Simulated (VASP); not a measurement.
# Na2S (Fm-3m) in VASP: further runs

The runs below take Na2S through single point, with PBEsol, r2SCAN.

Program: VASP 6.6.1. These are calculated values, not measurements. Logs are shortened: lines on timing, memory, paths and dates and some standing lists are left out, and cuts for length are marked.

## 1. The crystal as given

It takes space group Fm-3m (No. 225, cubic). Conventional cell: a = 6.502 Å, b = 6.502 Å, c = 6.502 Å, α = 90.00°, β = 90.00°, γ = 90.00°. Na (site symmetry -43m) has 4 S at 2.82 Å as nearest neighbours. Around S (site symmetry m-3m) lie 8 Na at 2.82 Å.

## 2. Single point, PBEsol

Contents of INCAR:

```
SYSTEM = Na2S
PREC = Accurate ; ENCUT = 520
EDIFF = 1E-6 ; ISMEAR = 0
SIGMA = 0.02 ; LREAL = .False.
LASPH = .True. ; NELM = 100
ALGO = Normal ; ISIF = 2
LWAVE = .False. ; LCHARG = .False.
GGA = PS ; NBANDS = 17
```

Contents of KPOINTS:

```
regular mesh
0
Gamma
  8 8 8
  0 0 0
```

Contents of POSCAR:

```
Na2S
1.0
    0.0000000000      3.2508104460      3.2508104460
    3.2508104460      0.0000000000      3.2508104460
    3.2508104460      3.2508104460      0.0000000000
Na S
2 1
Direct
    0.2500000000      0.2500000000      0.2500000000
    0.7500000000      0.7500000000      0.7500000000
    0.0000000000      0.0000000000      0.0000000000
```

Potentials or basis: VASP PAW PBE potentials, release 64 (Na_pv, S).

The run is started by

```
$ cat potpaw_PBE.64/Na_pv/POTCAR potpaw_PBE.64/S/POTCAR > POTCAR
$ mpirun -np 1 vasp_std > vasp.out
```

OUTCAR:

```text
SYSTEM = Na2S
   PREC = Accurate
   ENCUT = 520
   EDIFF = 1E-6
   ISMEAR = 0
   LREAL = .False.
   LASPH = .True.
   NELM = 100
   ISIF = 2
   GGA = PS

 ion  position               nearest neighbor table
   1  0.250  0.250  0.250-
   2  0.750  0.750  0.750-
   3  0.000  0.000  0.000-

  LATTYP: Found a face centered cubic cell.
 ALAT       =     6.5016208920

  Lattice vectors:

 A1 = (   0.0000000000,   3.2508104460,   3.2508104460)
 A2 = (   3.2508104460,   0.0000000000,   3.2508104460)
 A3 = (   3.2508104460,   3.2508104460,   0.0000000000)

Analysis of symmetry for initial positions (statically):
=====================================================================
 Subroutine PRICEL returns:
 Original cell was already a primitive cell.

 Routine SETGRP: Setting up the symmetry group for a
 face centered cubic supercell.

 Subroutine GETGRP returns: Found 48 space group operations
 (whereof 48 operations were pure point group operations)
 out of a pool of 48 trial point group operations.

The static configuration has the point symmetry O_h .

Analysis of symmetry for dynamics (positions and initial velocities):
=====================================================================
 Subroutine PRICEL returns:
 Original cell was already a primitive cell.

 Routine SETGRP: Setting up the symmetry group for a
 face centered cubic supercell.

 Subroutine GETGRP returns: Found 48 space group operations
 (whereof 48 operations were pure point group operations)
 out of a pool of 48 trial point group operations.

The dynamic configuration has the point symmetry O_h .

 Subroutine INISYM returns: Found 48 space group operations
 (whereof 48 operations are pure point group operations),
 and found     1 'primitive' translations

----------------------------------------------------------------------------------------

                                     Primitive cell

  volume of cell :      68.7076

  direct lattice vectors                    reciprocal lattice vectors
     0.000000000  3.250810446  3.250810446    -0.153807799  0.153807799  0.153807799
     3.250810446  0.000000000  3.250810446     0.153807799 -0.153807799  0.153807799
     3.250810446  3.250810446  0.000000000     0.153807799  0.153807799 -0.153807799

  length of vectors
     4.597340221  4.597340221  4.597340221     0.266402923  0.266402923  0.266402923

  position of ions in fractional coordinates (direct lattice)
     0.250000000  0.250000000  0.250000000
     0.750000000  0.750000000  0.750000000
[... 81 lines left out ...]
   EDIFFG = 0.1E-04   stopping-criterion for IOM
   NSW    =      0    number of steps for IOM
   IBRION =     -1    ionic relax: 0-MD 1-quasi-New 2-CG
   NFREE  =      0    steps in history (QN), initial steepest desc. (CG)
   ISIF   =      2    stress and relaxation
   ISYM   =      2    0-nonsym 1-usesym 2-fastsym
   POTIM  = 0.5000    time-step for ionic-motion
   TEBEG  =    0.0;   TEEND  =   0.0 temperature during run
   PSTRESS=    0.0 pullay stress
   NELECT =      20.0000    total number of electrons
   NUPDOWN=      -1.0000    fix difference up-down
   EMIN   =  10.00;   EMAX   =-10.00  energy-range for DOS
   EFERMI =   0.00;   METHOD = LEGACY
   ISMEAR =     0;   SIGMA  =   0.02  broadening in eV -4-tet -1-fermi 0-gaus
   EFERMI_NEDOS =   21; number of points for ismear=-14 and -15
   IALGO  =     38    algorithm
   IMIX   =      4    mixing-type and parameters
     AMIX     =   0.40;   BMIX     =  1.00
     AMIX_MAG =   1.60;   BMIX_MAG =  1.00
  volume/ion in A,a.u.               =      22.90       154.55
  Fermi-wavevector in a.u.,A,eV,Ry     =   1.084967  2.050290 16.016143  1.177153
  Thomas-Fermi vector in A             =   2.221070
   LORBIT       =      0    0 simple, 1 ext, 2 COOP (PROOUT), +10 PAW based schemes
   GGA     = PS    functional components
   LHFCALC =     F    Hartree Fock is set to
   AEXX    =    0.0000 exact exchange contribution
   IVDW    =     0    specifies the selected vdW correction
   LEPSILON=     F    determine dielectric tensor
   LRPA    =     F    only Hartree local field effects (RPA)
 non-spin polarized calculation
 Gauss-broadening in eV      SIGMA  =   0.02
  energy-cutoff  :      520.00
  volume of cell :       68.71
 maximum number of plane-waves:      1868
 NGX is ok and might be reduce to    36
   NGX = 17   NGY = 17   NGZ = 17

 number of electron      19.9999984 magnetization

 Free energy of the ion-electron system (eV)
  ---------------------------------------------------
  ext. energy  EPLUGINS =         0.00000000
  ---------------------------------------------------
  free energy    TOTEN  =       -10.37502512 eV

  energy without entropy =      -10.37502512  energy(sigma->0) =      -10.37502512

 E-fermi :   0.3250     XC(G=0):  -8.0227

 val. band max:        0.1890780609   @ k =   0.0000   0.0000   0.0000
 cond. band min:       2.6126624027   @ k =   0.0000   0.0000   0.0000
 fundamental gap:      2.4235843418
 Fermi energy:         0.3249511980

 k-point     1 :       0.0000    0.0000    0.0000
  band No.  band energies     occupation
      1     -21.8395      2.00000
      2     -21.8395      2.00000
      3     -21.8395      2.00000
      4     -21.7812      2.00000
      5     -21.7812      2.00000
      6     -21.7812      2.00000
[... 457 lines left out ...]
      4     -21.8129      2.00000
      5     -21.7827      2.00000
      6     -21.7816      2.00000
[... 9 lines left out ...]
     16      10.8431      0.00000
     17      12.1726      0.00000

 [... further k-points ...]

------------------------ aborting loop because EDIFF is reached ----------------------------------------

  FORCE on cell =-STRESS in cart. coord.  units (eV):
  Direction    XX          YY          ZZ          XY          YZ          ZX
  --------------------------------------------------------------------------------------
  -------------------------------------------------------------------------------------
  Total        0.0279663      0.0279663      0.0279663     -0.0000000      0.0000000     -0.0000000
  in kB        0.6521403      0.6521403      0.6521403     -0.0000000      0.0000000     -0.0000000
  external PRESSURE =       0.6521403 kB  Pullay stress =       0.0000000 kB

 VOLUME and BASIS-vectors are now :
 -----------------------------------------------------------------------------
  energy-cutoff  :      520.00
  volume of cell :       68.71
      direct lattice vectors                 reciprocal lattice vectors
     0.000000000  3.250810446  3.250810446    -0.153807799  0.153807799  0.153807799
     3.250810446  0.000000000  3.250810446     0.153807799 -0.153807799  0.153807799
     3.250810446  3.250810446  0.000000000     0.153807799  0.153807799 -0.153807799

 POSITION                                       TOTAL-FORCE (eV/Angst)
 -----------------------------------------------------------------------------------
      1.62541      1.62541      1.62541         0.000000      0.000000      0.000000
      4.87622      4.87622      4.87622         0.000000     -0.000000     -0.000000
      0.00000      0.00000      0.00000        -0.000000     -0.000000     -0.000000
 -----------------------------------------------------------------------------------
    total drift:                                0.000000      0.000000      0.000000

  FREE ENERGIE OF THE ION-ELECTRON SYSTEM (eV)
  ---------------------------------------------------
  free  energy   TOTEN  =       -10.3750251181 eV

  energy  without entropy=      -10.3750251181  energy(sigma->0) =      -10.37502512
```

stdout:

```text
POSCAR found type information on POSCAR NaS
 POSCAR found :  2 types and       3 ions
 scaLAPACK will be used
 -----------------------------------------------------------------------------
|                                                                             |
|                                                                             |
|     You enforced a specific xc type in the INCAR file but a different       |
|     I HOPE YOU KNOW WHAT YOU ARE DOING!                                     |
|                                                                             |
 -----------------------------------------------------------------------------

 LDA part: xc-table for (Slater+PW92), standard interpolation
 POSCAR, INCAR and KPOINTS ok, starting setup
 FFT: planning ... GRIDC
 FFT: planning ... GRID_SOFT
 FFT: planning ... GRID
 WAVECAR not read
 entering main loop
```

It took 22 s on 1 thread of AMD EPYC 9R45 (Zen 5), shared host; peak memory 0.17 GiB.

What came out:

```yaml
Free_energy: -10.3750 eV
Pressure: 0.1 GPa
Band_gap_on_the_k_mesh: 2.42 eV, direct
```

Caveat: the PAW data sets were made with another functional, which shifts forces and pressure a little. A k mesh can miss the band edges.

## 3. Single point, PBEsol (strained and moved within a subgroup)

Contents of INCAR:

```
SYSTEM = Na2S
  PREC = Accurate
  ENCUT = 520
  EDIFF = 1E-6
  ISMEAR = 0
  SIGMA = 0.02
  LREAL = .FALSE.
  LASPH = .TRUE.
  NELM = 100
  ALGO = Fast
  ISIF = 2
  LWAVE = .FALSE.
  LCHARG = .FALSE.
  GGA = PS
  NBANDS = 17
```

Contents of KPOINTS:

```
Automatic mesh
0
G
  8 8 8
  0 0 0
```

Contents of POSCAR:

```
Na2S
1.0
    0.0774962500      3.1361998200      3.3668939200
    3.2970657200      0.0774962500      3.3668939200
    3.3745619700      3.2136960700      0.0000000000
Na S
2 1
Direct
    0.2496584684      0.2505835393      0.2544515969
    0.7494164607      0.7503415316      0.7546936046
    0.0009250709     -0.0009250709     -0.0091452015
```

Potentials or basis: VASP PAW PBE potentials, release 64 (Na_pv, S).

The run is started by

```
$ cat potpaw_PBE.64/Na_pv/POTCAR potpaw_PBE.64/S/POTCAR > POTCAR
$ mpirun -np 1 vasp_std > vasp.out
```

It took 2.5 min on 1 thread of AMD EPYC 9R14 (Zen 4), shared host; peak memory 0.26 GiB.

The run converged. Its results:

```yaml
Free_energy: -10.3377 eV
Pressure: -0.2 GPa
Largest_force: 0.143 eV/Å
Band_gap_on_the_k_mesh: 2.26 eV, direct
```

Forces in eV/Å, atoms in the order of the input:
```
Na  -0.060 -0.038 -0.058
Na  -0.060 -0.038  0.058
S    0.121  0.076  0.000
```

Stress tensor (GPa, compression positive):
```
-0.53 -0.90  0.00
-0.90  1.30  0.00
 0.00  0.00 -1.39
```

Levels at points of the mesh, in eV from the valence-band top:
| k point | band 7 | band 8 | band 9 | band 10 | band 11 | band 12 | band 13 | band 14 |
| --- | --- | --- | --- | --- | --- | --- | --- | --- |
| (0.00, 0.00, 0.00) | -10.24 | -0.16 | -0.13 | 0.00 | 2.26 | 7.30 | 7.61 | 7.89 |
| (0.50, 0.00, 0.00) | -9.96 | -1.77 | -0.35 | -0.19 | 4.57 | 6.25 | 6.70 | 7.08 |
| (0.50, 0.50, 0.00) | -9.92 | -1.70 | -0.58 | -0.38 | 3.60 | 6.06 | 7.99 | 9.36 |
| (0.00, 0.00, 0.50) | -10.00 | -1.81 | -0.31 | -0.10 | 4.61 | 6.20 | 6.77 | 7.48 |
| (0.50, 0.00, 0.50) | -9.88 | -1.48 | -0.68 | -0.67 | 3.60 | 5.63 | 8.68 | 9.25 |
| (0.00, 0.50, 0.50) | -9.90 | -1.63 | -0.55 | -0.53 | 3.60 | 5.93 | 8.18 | 9.14 |

Caveat: the PAW data sets were made with another functional, which shifts forces and pressure a little. A k mesh can miss the band edges.

## 4. Single point, PBEsol (all atoms moved at random, cell strained at random)

Contents of INCAR:

```
SYSTEM = Na2S
PREC = Accurate ; ENCUT = 520
EDIFF = 1E-6 ; ISMEAR = 0
SIGMA = 0.02 ; LREAL = .False.
LASPH = .True. ; NELM = 100
ALGO = Fast ; ISIF = 2
LWAVE = .False. ; LCHARG = .True.
GGA = PS ; LELF = .True.
LVHAR = .True. ; NBANDS = 17
```

Contents of KPOINTS:

```
regular mesh
0
Gamma
  8 8 8
  0 0 0
```

Contents of POSCAR:

```
Na2S
1.0
   -0.0173265300      3.2660998500      3.2296521400
    3.3358627900      0.0415053600      3.1708202500
    3.4299350800      3.3013402500     -0.0525669300
Na S
2 1
Direct
    0.2470609868      0.2587986515      0.2323138216
    0.7596828072      0.7403355808      0.7587143733
   -0.0067453264      0.0008673000      0.0089702728
```

The run is started by

```
$ cat potpaw_PBE.64/Na_pv/POTCAR potpaw_PBE.64/S/POTCAR > POTCAR
$ mpirun -np 1 vasp_std > vasp.out
```

Wall time 4.5 min (1 thread of AMD EPYC 9R14 (Zen 4), shared host); peak memory 0.36 GiB.

It converged, with:

```
Free energy            : -10.3287 eV
Pressure               : -0.7 GPa
Largest force          : 0.237 eV/Å
Band gap on the k mesh : 2.25 eV, direct
```

Forces on the atoms (eV/Å):
```
Na   0.066  0.219 -0.062
Na   0.040 -0.208  0.035
S   -0.106 -0.011  0.027
```

Stress tensor (GPa, compression positive):
```
-1.90 -0.44  0.88
-0.44 -0.32 -0.09
 0.88 -0.09  0.03
```

Levels at points of the mesh, in eV from the valence-band top:
```csv
k point,band 8,band 9,band 10,band 11,band 12,band 13
"(0.00, 0.00, 0.00)",-0.10,-0.02,0.00,2.25,7.35,7.55
"(0.50, 0.00, 0.00)",-1.68,-0.25,-0.10,4.58,6.19,6.79
"(0.00, 0.50, 0.00)",-1.69,-0.26,-0.14,4.52,6.22,6.66
"(0.50, 0.50, 0.00)",-1.45,-0.59,-0.52,3.64,5.74,8.35
"(0.00, 0.00, 0.50)",-1.67,-0.23,-0.10,4.62,6.16,6.98
"(0.50, 0.00, 0.50)",-1.48,-0.55,-0.50,3.64,5.81,8.25
"(0.00, 0.50, 0.50)",-1.60,-0.43,-0.40,3.67,6.03,7.86
"(0.50, 0.50, 0.50)",-1.71,-0.23,-0.09,4.56,6.18,6.79
```

Caveat: the PAW data sets were made with another functional, which shifts forces and pressure a little. A k mesh can miss the band edges.

## 5. Single point, r2SCAN (functional r2SCAN, strained and moved within the space group)

Contents of POSCAR:

```
Na2S
1.0
    0.0000000000      3.3439224000      3.3439224000
    3.3439224000      0.0000000000      3.3439224000
    3.3439224000      3.3439224000      0.0000000000
Na S
2 1
Direct
    0.2500000000      0.2500000000      0.2500000000
    0.7500000000      0.7500000000      0.7500000000
    0.0000000000      0.0000000000      0.0000000000
```

Contents of INCAR.step1:

```
SYSTEM = Na2S
  PREC = Accurate
  ENCUT = 520
  ISMEAR = 0
  SIGMA = 0.02
  LREAL = .FALSE.
  LASPH = .TRUE.
  NELM = 100
  NBANDS = 17
  GGA = PE
  ALGO = Normal
  EDIFF = 1E-4
  LWAVE = .TRUE.
  LCHARG = .FALSE.
```

Contents of INCAR.step2:

```
SYSTEM = Na2S
  PREC = Accurate
  ENCUT = 520
  EDIFF = 1E-6
  ISMEAR = 0
  SIGMA = 0.02
  LREAL = .FALSE.
  LASPH = .TRUE.
  NELM = 100
  ALGO = Normal
  ISIF = 2
  LWAVE = .FALSE.
  LCHARG = .TRUE.
  METAGGA = R2SCAN
  LMIXTAU = .TRUE.
  LELF = .TRUE.
  LVHAR = .TRUE.
  NBANDS = 17
  ISTART = 1
```

Contents of KPOINTS:

```
regular mesh
0
G
  8 8 8
  0 0 0
```

The run is started by

```
$ cat potpaw_PBE.64/Na_pv/POTCAR potpaw_PBE.64/S/POTCAR > POTCAR
$ cp INCAR.step1 INCAR
$ mpirun -np 1 vasp_std > vasp.out
$ cp INCAR.step2 INCAR
$ mpirun -np 1 vasp_std > vasp.out
```

It took 1.8 min on 1 thread of AMD EPYC 9R14 (Zen 4), shared host; peak memory 0.19 GiB.

The run converged. Its results:

```
Free energy            : -18.9188 eV
Pressure               : -2.2 GPa
Band gap on the k mesh : 2.84 eV, direct
```

Levels at points of the mesh, in eV from the valence-band top:
| k point | band 7 | band 8 | band 9 | band 10 | band 11 | band 12 | band 13 | band 14 |
| --- | --- | --- | --- | --- | --- | --- | --- | --- |
| (0.00, 0.00, 0.00) | -10.47 | 0.00 | 0.00 | 0.00 | 2.84 | 8.18 | 8.18 | 8.18 |
| (0.50, 0.00, 0.00) | -10.27 | -1.50 | -0.12 | -0.12 | 5.22 | 6.64 | 7.50 | 7.50 |
| (0.50, 0.50, 0.00) | -10.20 | -1.33 | -0.43 | -0.43 | 4.15 | 6.53 | 8.78 | 10.07 |

Caveat: the PAW data sets were made with another functional, which shifts forces and pressure a little. A k mesh can miss the band edges.

## 6. Summary

```csv
level,cell,gap on the mesh (eV),pressure (GPa),largest force (eV/Å)
PBEsol,as given,2.42,0.1,-
PBEsol,strained and moved within a subgroup,2.26,-0.2,0.14
PBEsol,"all atoms moved at random, cell strained at random",2.25,-0.7,0.24
r2SCAN,"functional r2SCAN, strained and moved within the space group",2.84,-2.2,-
```

Alike in all rows: task single point; potentials or basis VASP PAW PBE potentials, release 64 (Na_pv, S); no spin polarisation; k mesh 8 × 8 × 8; cutoff (eV) 520; smearing gaussian 0.02 eV.

Caveats: the PAW data sets were made with another functional, which shifts forces and pressure a little.

Total energies depend on the potentials used, so only differences within one code and one set of settings carry meaning.
